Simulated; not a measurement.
## TaRu: do energies and stresses tell the same story?

Level of theory: DFT r2SCAN, scalar-relativistic, plane waves, PAW.

Plane waves to 500 eV, a k mesh through Γ of 14×14×14 on the computed 2-atom cell and Gaussian smearing (0.10 eV); no spin polarisation.

Relaxed cell: Pm-3m, a = 3.155 Å, b = 3.155 Å, c = 3.155 Å, α = 90.00°, β = 90.00°, γ = 90.00°, 2 atoms in the primitive cell. Whether it is the stable form of this composition wasn't checked.

Energies at zero smearing and pressures from the stress tensor, at volumes with shape and atoms relaxed:
```
V (Å³/atom) E − E(first) (meV/atom) P (GPa)
     13.816                     0.00    44.52
     14.287                  -109.72    30.68
     14.758                  -181.78    18.79
     15.229                  -221.48     8.64
     15.700                  -233.67    -0.02
     16.171                  -222.32    -7.44
     16.642                  -190.79   -13.78
     17.270                  -122.28   -20.82
```

Check P = −dE/dV between neighbouring volumes, and get the bulk modulus from the pressures alone.

With 1 eV/Å³ = 160.2 GPa:
```tsv
middle V (Å³/atom)	−ΔE/ΔV (GPa)	mean P (GPa)
14.052	37.322	37.598
14.523	24.510	24.735
14.994	13.505	13.718
15.465	4.145	4.310
15.936	-3.859	-3.730
16.407	-10.726	-10.610
16.956	-17.478	-17.303
```

The two differ by 0.28 GPa at most. The mean of two end pressures misses the average over a step by about ΔV² P″/12, up to 0.18 GPa here; with that taken off 0.10 GPa remains. The stress is the derivative of the free energy, not of the energy at zero smearing, and with free energies 0.01 GPa remains. Around V = 15.700 Å³/atom, the two neighbours give B = −V ΔP/ΔV = 15.700 × 16.08 / 0.942 = 268.0 GPa, against B0 = 266.9 GPa from the Birch–Murnaghan fit of the energies.

Spin–orbit coupling is left out, which can shift energies with elements as heavy as these.

Wall times with 2 atoms in the input, where recorded: r2SCAN single point (5 runs), 7.8 to 38 s each; r2SCAN cell relaxation, 45 s. They ran on one thread of Arm Neoverse V2. Launch command: `dft run input.yaml --threads 1 --pin off --max-ram 2560MiB --backend cpu --events-out ev --progress --plain --runs-dir out`. Each time covers all that its run computed. The hosts were shared, so the times are rough. The program was a development build.
